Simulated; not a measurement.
# GeS (Cmcm) in the unnamed code: band structure with HSE06

Aim: the band structure of GeS with HSE06.

All numbers are computed with the unnamed code; they aren't measurements. Logs are shortened: lines on timing, memory, paths and dates and some standing lists are left out, and cuts for length are marked.

### 1 Starting point

Symmetry: Cmcm, No. 63, orthorhombic system. Conventional cell: a = 3.868 Å, b = 11.058 Å, c = 3.862 Å, α = 90.00°, β = 90.00°, γ = 90.00°. Ge (site symmetry m2m) has 1 S at 2.35 Å as nearest neighbours. Around S (site symmetry m2m) lie 1 Ge at 2.35 Å.

Measurements of this composition are mostly on another form, of space group No. 62.

### 2 Band structure, HSE06

input reads:

```
crystal:
  lattice:
    - [1.9341189539, -5.5289978241, 0.0]
    - [1.9341189539, 5.5289978241, 0.0]
    - [0.0, 0.0, 3.86175071]
  atoms:
    - { symbol: Ge, position: [0.13830015, 0.86169985, 0.25] }
    - { symbol: Ge, position: [0.86169985, 0.13830015, 0.75] }
    - { symbol: S, position: [0.35090328, 0.64909672, 0.25] }
    - { symbol: S, position: [0.64909672, 0.35090328, 0.75] }
hamiltonian:
  xc: hse06
  pseudopotentials: { kind: paw }
kpoints:
  mp_grid: { grid: [6, 6, 6] }
  band_path:
    path:
      - [[0.0, 0.0, 0.0], [0.2805923988, 0.2805923988, 0.0], [0.0, 0.5, 0.0], [0.0, 0.5, 0.5], [0.2805923988, 0.2805923988, 0.5], [0.0, 0.0, 0.5], [0.0, 0.0, 0.0], [-0.5, 0.5, 0.0], [-0.2805923988, 0.7194076012, 0.0], [-0.2805923988, 0.7194076012, 0.5], [-0.5, 0.5, 0.5], [-0.5, 0.5, 0.0]]
      - [[0.0, 0.0, 0.5], [-0.5, 0.5, 0.5]]
    npoints: 4
scf:
  occupations: { method: fermi_dirac, width: 0.05 }
  n_extra_bands: 10
output:
  forces: true
  stress: true
  eigenvalues: true
  fatbands: false
  write_density: true
  write_potential: true
  elf: true
  volumetric_format: npy
```

Potentials or basis: unnamed-code PAW.

The program printed:

```text
Warning: output.stress: scf.convergence.dr2_threshold = 1e-7 eV (the SCF's general default) is looser than the 4e-10 eV advised for a printed stress (1e-10 eV for each atom of the cell: 4). What an SCF threshold leaves in a stress goes as its square root, and in the free energy as the threshold itself, and one threshold admits the most on a small cell: of the crystals measured, under no hybrid functional and no lock of the moments, on runs that ended without the residual-converged pass, on stresses that held no estimate of that error, the worst erred by over 100 MPa in a component at 1e-7 eV an atom and by under 5 at 1e-10. Set scf.convergence.dr2_threshold to 4e-10 eV or tighter. The threshold is an SCF's pass mark: one that does not reach it within its budget of iterations ends unconverged, or closes short of it on a stop that the run arms, and scf.convergence.dr2_threshold's page says what that costs each kind of run
Warning: output.stress: scf.exx.energy_threshold = 1e-6 eV is looser than the 4e-8 eV advised for a stress under a hybrid functional (1e-8 eV for each atom of the cell: 4). Every SCF of the exchange loop can meet its threshold on dr2 while the loop round them stops early: no threshold on dr2 bounds what that leaves in the stress. Set scf.exx.energy_threshold to 4e-8 eV or tighter. The threshold is the loop's pass mark: a loop that does not reach it within its budget of cycles ends unconverged, and scf.exx.energy_threshold's page has the law
scf.n_extra_bands = 10 over 20 filled bands (N_el = 40.0): the run solves 30 bands
GPUs: using 1 of 1 available (devices: 1).
Engine: dft, x86_64-unknown-linux-gnu
Pseudopotentials: kind: paw
Pseudopotential: Ge, paw, valence charge 14, recommended cutoff 420 eV (normal), Ge.paw
Pseudopotential: S, paw, valence charge 6, recommended cutoff 420 eV (normal), S.paw
Functional definition: HSE06
  parameter a = 0.25
  parameter omega = 0.11/bohr
  exchange = pbe_x - a*pbe_x_sr(omega) + a*exact_x_sr(omega)
  correlation = pbe_c
device memory: the entry about to start is reckoned to put 1.9 GiB on a device that reports 62.6 GiB free (of which the cap on the GPU budget leaves the run 18.0 GiB)
GPU FFT provider: cuFFT
GPU libraries: cuBLAS 13.8.2, cuFFT 12.4.0, cuSOLVER 12.3.4
Crystal: 4 atoms, lattice volume = 82.593 Å³
Basis set: ecut = 420 eV, 1637 PW (Γ), exchange–correlation on 80×80×54 points (8 copies of the dense FFT grid, shifted against one another)
Bands: 30, of which v1, the nominal top of the filled ones, is band 20 counted from 1 (19 counted from 0)
Symmetry: 8 space group operations
Space group: Cmcm (ITA 63), of the structure as read, at distance tolerance 4.4e-5 Å
k-points: 52 of 216
Non-local potential: Ge, projectors of the file, l = 0: 2, l = 1: 2, l = 2: 3, l = 3: 1
Non-local potential: S, projectors of the file, l = 0: 2, l = 1: 2, l = 2: 2
PAW form: soft (Blöchl's): semilocal exchange-correlation on the pseudo side does not see the compensation charge
PAW frozen core: Ge, regenerated for the run's functional, and the local potential with it (the file was generated under x = pbe(κ = 0.804, μ = 0.2195149727645171), c = pbe(β = 0.06672455060314922))
PAW frozen core: S, regenerated for the run's functional, and the local potential with it (the file was generated under x = pbe(κ = 0.804, μ = 0.2195149727645171), c = pbe(β = 0.06672455060314922))
PAW one-centre angular grid: Ge, 590 points (default); XC on 64 Gauss nodes
PAW one-centre angular grid: S, 110 points (default); XC on 64 Gauss nodes
Initial density: superposition of atomic densities (neutral atoms: chi_scale 0, normalization atom), corrected by the library's trained network
Initial wavefunctions: pseudopotential atomic-orbital guess
GPU buffer pool allocated for 43200 grid points (all kernels)
GPU transforms: local potential and band sums: pruned to the plane-wave sphere, on 40×40×25
Functional: x = pbe(κ = 0.804, μ = 0.2195149727645171), c = pbe(β = 0.06672455060314922), warm-up for x = pbe(κ = 0.804, μ = 0.2195149727645171) + 0.25 (exact − pbe) at short range (hse, ω = 0.20786987370883472 Å⁻¹), c = pbe(β = 0.06672455060314922); HSE06 as pw.x's `hse` composes it (authors' and Libxc's form: `xc: wpbeh`)
SCF iter   1: F=—  HF=-10394.965300 eV  |F-HF|=—  |Δ(HF+E_count)|=         —  Δρ=1.85e-3  dr2=5.14e-3  ethr=1.77e-3  ⟨swp⟩=12.4  Hψ=7522  notcnv=0
preconditioner: auto → none  [insulator: Δε(μ)=0.514 eV  Ē_g=20.782 eV  σ=0.050 eV  W_gap=0.99  n_scr=26 (ndim 8)  ℏωp=25.8 eV  f_vac=0.000  D(μ)=0.00/eV (n_scr^D=0)]
SCF iter   2: F=—  HF=-10394.965019 eV  |F-HF|=—  |Δ(HF+E_count)|=   2.81e-4  Δρ=9.49e-4  dr2=1.17e-3  ethr=1.29e-5  ⟨swp⟩=5.2  Hψ=4230  notcnv=0  defer=17
SCF iter   3: F=—  HF=-10394.964973 eV  |F-HF|=—  |Δ(HF+E_count)|=   4.60e-5  Δρ=5.31e-4  dr2=2.32e-4  ethr=2.92e-6  ⟨swp⟩=3.1  Hψ=2837  notcnv=0  defer=1
SCF iter   4: F=—  HF=-10394.965085 eV  |F-HF|=—  |Δ(HF+E_count)|=   1.11e-4  Δρ=1.82e-4  dr2=3.06e-5  ethr=5.80e-7  ⟨swp⟩=3.0  Hψ=2707  notcnv=0
iter 5 solved again at ethr=2.45e-9 eV; its pass at ethr=7.66e-8 eV (dr2=9.81e-7 eV) is discarded
SCF iter   5: F=-10394.965099 eV  HF=-10394.965101 eV  |F-HF|=1.38e-6  |Δ(HF+E_count)|=   1.61e-5  Δρ=4.06e-5  dr2=9.65e-7  ethr=2.45e-9  ⟨swp⟩=3.3  Hψ=6204  notcnv=0
SCF 1 stopped early in 5 iterations: F = -10394.965099 eV  dr2 = 9.65e-7
[... 18 lines left out ...]
  Residual-converged pass: ⟨swp⟩=3.8  Hψ=3767  notcnv=0  max |occ|·‖R‖ = 6.6e-6 eV (tolerance 6.7e-6 eV)  dr2=5.39e-6  dr2_onsite=9.44e-8  max |Δocc| = 7.8e-12
hybrid outer 1: dexx = +1.420e-2 eV, tail = 7.65e-5 eV
GPU FFT provider: cuFFT
GPU libraries: cuBLAS 13.8.2, cuFFT 12.4.0, cuSOLVER 12.3.4
GPU buffer pool allocated for 43200 grid points (all kernels)
GPU transforms: local potential and band sums: pruned to the plane-wave sphere, on 40×40×25
Exchange kernel: α = 0.2500, screened, ω = 0.2079 Å⁻¹, Wigner–Seitz truncation, v(0) = 1046.7613 eV·Å³, q-mesh 6×6×6, nearest image of the exchange supercell L = 23.17 Å, pair-density grid 25×25×18, without the augmentation charges, whose exchange is taken in its separable form by FFT convolution over the k-point mesh (sized by the pseudopotential files, 25×40×27 at the most), smooth part of the exact exchange by density-matrix convolution in up to 7.01 GiB of GPU memory as planned if the GPU has room (build and FFT work areas not counted)
Frozen-core exchange: fock
SCF iter   1: F=—  HF=-10397.430085 eV  |F-HF|=—  |Δ(HF+E_count)|=         —  Δρ=4.91e-5  dr2=5.66e-6  ethr=9.57e-7  ⟨swp⟩=3.8  Hψ=3520  notcnv=0
preconditioner: auto → none  [insulator: Δε(μ)=0.961 eV  Ē_g=12.917 eV  σ=0.050 eV  W_gap=1.00  n_scr=26 (ndim 8)  ℏωp=18.3 eV  f_vac=0.000  D(μ)=0.00/eV (n_scr^D=0)]
SCF iter   2: F=—  HF=-10397.430093 eV  |F-HF|=—  |Δ(HF+E_count)|=   7.36e-6  Δρ=2.52e-5  dr2=4.01e-7  ethr=5.15e-9  ⟨swp⟩=4.1  Hψ=4224  notcnv=0
SCF iter   3: F=—  HF=-10397.430093 eV  |F-HF|=—  |Δ(HF+E_count)|=   8.20e-7  Δρ=1.07e-5  dr2=5.51e-8  ethr=9.70e-10  ⟨swp⟩=3.0  Hψ=2711  notcnv=0  defer=15
SCF iter   4: F=—  HF=-10397.430093 eV  |F-HF|=—  |Δ(HF+E_count)|=   6.75e-8  Δρ=4.23e-6  dr2=1.65e-8  ethr=1.36e-10  ⟨swp⟩=4.2  Hψ=4463  notcnv=0  defer=5
SCF iter   5: F=—  HF=-10397.430093 eV  |F-HF|=—  |Δ(HF+E_count)|=   5.51e-9  Δρ=1.39e-6  dr2=4.33e-9  ethr=4.03e-11  ⟨swp⟩=3.7  Hψ=3661  notcnv=0  defer=3
SCF iter   6: F=-10397.430093 eV  HF=-10397.430093 eV  |F-HF|=8.00e-11  |Δ(HF+E_count)|=  2.53e-10  Δρ=3.59e-7  dr2=1.58e-10  ethr=1.04e-11  ⟨swp⟩=3.8  Hψ=2904  notcnv=0  defer=10
SCF 3 converged in 6 iterations: F = -10397.430093 eV  dr2 = 1.58e-10
  Residual-converged pass: ⟨swp⟩=3.0  Hψ=3432  notcnv=0  max |occ|·‖R‖ = 6.1e-7 eV (tolerance 6.3e-7 eV)  dr2=1.40e-10  dr2_onsite=1.63e-11  max |Δocc| = 1.5e-15
hybrid outer 2: dexx = +1.167e-6 eV, tail = 3.44e-8 eV, Δε = 1.85e-3 eV (about 5.09e-5 eV left of the loop's levels), ΔF = 5.37e-3 eV/Å (tail 7.57e-4)
device memory: the entry about to start is reckoned to put 0.7 GiB on a device that reports 66.4 GiB free (of which the cap on the GPU budget leaves the run 18.0 GiB)
NSCF: frozen V_eff on 50 k-points, pencils in batches of 32, up to order 132
hybrid SCF converged: 2 outer / 12 inner (+5 warm-up), last move |dexx| = 1.17e-6 eV, tail = 3.44e-8 eV
Stability not checked: this state was not tested for a lower state beside it, because the functional holds exact exchange (a hybrid, or Hartree-Fock), whose exchange loop this test does not read (fock_operator; see scf.lower_state_search)
Free energy (F): -10397.430087 eV
Frozen-core exchange: fock
Harris-Foulkes:  -10397.430087 eV  (|F-HF|=8.00e-11)
Internal energy: -10397.430086 eV  (E = F + TS)
E sigma→0 (E₀):  -10397.430086 eV
Entropy (-TS):   -0.000001 eV (-0.000 meV/atom)
Fermi energy:    7.901991 eV
--- Per-component energies (eV) ---
  E_band       = -393.441090
  E_kinetic    = 428.784229
  E_local      = -5166.354576  (includes V_loc(G=0)·N_el)
  E_nonlocal   = 885.178904
  E_hartree    = 2235.249439
  E_xc         = -277.283523
  E_vxc        = -243.546509  (∫ρ·V_xc dr)
  E_exx        = -130.708454  (= α·E_x^exact, valence–valence)
  E_paw        = -5167.524352  (= ΣΔE_a)
  E_vpaw       = -506.585827  (= ΣTr[D̂ρ^β])
  E_aug_tail   = 0.000648  (compensation charges beyond the density's cutoff)
  E_ewald      = -3203.854959
  E_core_change = -0.917444  (= ΣΔE_core)
  E_smearing   = -0.000001  (= −TS)
  E_closure    = 0.000002  (closes the sum)
  Σ components = -10397.430087   (vs F -10397.430087, Δ=0.00e0)
--- Forces (eV/Å), atoms counted from 1 ---
  atom   1  Ge    -0.00000000    -0.01295184     0.00000000
  atom   2  Ge     0.00000000     0.01295184     0.00000000
  atom   3  S      0.00000000     0.05016271     0.00000000
  atom   4  S     -0.00000000    -0.05016271     0.00000000
  max |Σ_I F_I| component: 8.67e-19 eV/Å
--- Stress (GPa, compression-positive) ---
        0.006437      -0.000000       0.000000
       -0.000000      -0.208072       0.000000
        0.000000       0.000000       0.031566
  P = ⅓ Tr σ = -0.0567 GPa (-0.567 kbar)
--- Band table (eV; the first three rows and the last of 52) ---
  k-point 0: bands = ["-20.5738", "-20.5702", "-20.5684", "-20.5651", "-20.5078", "-20.4977", "-20.4946", "-20.4931", "-20.4869", "-20.4824", "-8.9991", "-6.3841", "-0.5881", "0.9780", "1.9566", "2.7848", "3.0370", "4.6411", "5.1358", "6.5994", "11.5224", "12.5447", "13.0640", "13.1877", "13.3544", "14.0874", "14.3498", "14.9805", "15.0997", "16.9441"]
  k-point 1: bands = ["-20.5747", "-20.5716", "-20.5669", "-20.5641", "-20.5062", "-20.4972", "-20.4947", "-20.4926", "-20.4872", "-20.4839", "-8.7817", "-6.3846", "-1.2347", "0.9059", "1.4169", "3.2956", "3.3032", "4.8227", "5.7263", "6.3124", "11.2838", "11.5740", "11.8703", "12.9244", "12.9260", "13.7555", "13.9197", "15.7270", "15.8064", "17.2383"]
  k-point 2: bands = ["-20.5763", "-20.5745", "-20.5639", "-20.5623", "-20.5023", "-20.4956", "-20.4953", "-20.4911", "-20.4881", "-20.4876", "-8.1676", "-6.6070", "-1.9427", "-0.4641", "1.9827", "3.7154", "4.0088", "5.1472", "6.0133", "6.7123", "9.6043", "9.6724", "10.5889", "10.8562", "13.4653", "14.1565", "15.4574", "16.8135", "17.5000", "18.0688"]
  k-point 51: bands = ["-20.5763", "-20.5763", "-20.5619", "-20.5619", "-20.5010", "-20.5010", "-20.4896", "-20.4896", "-20.4889", "-20.4889", "-7.2210", "-7.2210", "-2.3021", "-2.3021", "4.6612", "4.6612", "4.7702", "4.7702", "6.5129", "6.5129", "9.9469", "9.9469", "9.9556", "9.9556", "10.7190", "10.7190", "16.9396", "16.9396", "17.3701", "17.3701"]
```

Run time: 2.2 min. Hardware: 1 × NVIDIA H100 80GB HBM3 with 2 threads of AMD EPYC 7R13 (Zen 3), shared host; peak memory 4.1 GiB.

What came out:

```
Free energy             : -10397.4301 eV
Pressure                : -0.1 GPa
Largest force           : 0.050 eV/Å
Band gap on the k mesh  : 0.96 eV, indirect (least direct gap 1.58 eV)
Band gap along the path : 1.01 eV, indirect (least direct gap 1.64 eV)
```

Forces on the atoms (eV/Å):
```
Ge   0.000 -0.013  0.000
Ge   0.000  0.013  0.000
S    0.000  0.050  0.000
S    0.000 -0.050  0.000
```

Stress tensor (GPa, compression positive):
```
 0.01  0.00  0.00
 0.00 -0.21  0.00
 0.00  0.00  0.03
```

Levels at the corners of the path, in eV from the valence-band top:
```
point  band 18  band 19  band 20  band 21  band 22  band 23
    Γ    -2.71    -2.22    -0.75     4.17     5.19     5.71
    X    -2.37    -1.21    -0.19     1.73     1.76     2.67
    S    -2.39    -0.84    -0.50     2.02     2.12     2.33
    R    -4.66    -2.47    -2.47     3.87     3.87     6.23
    A    -4.19    -2.50    -2.50     4.05     4.05     5.88
    Z    -2.48    -0.59    -0.59     1.83     1.83     2.13
    Γ    -2.71    -2.22    -0.75     4.17     5.19     5.71
    Y    -2.69    -2.25    -0.78     1.01     4.23     4.92
   X1    -2.37    -1.21    -0.19     1.73     1.76     2.67
   A1    -4.19    -2.50    -2.50     4.05     4.05     5.88
    T    -2.58    -0.84    -0.84     2.59     2.59     2.60
    Y    -2.69    -2.25    -0.78     1.01     4.23     4.92
    Z    -2.48    -0.59    -0.59     1.83     1.83     2.13
    T    -2.58    -0.84    -0.84     2.59     2.59     2.60
```

Caveat: the PAW data sets come from PBE, with cores solved anew for the run's functional, which leaves a small shift of forces and pressure; the thresholds are loose for stress.
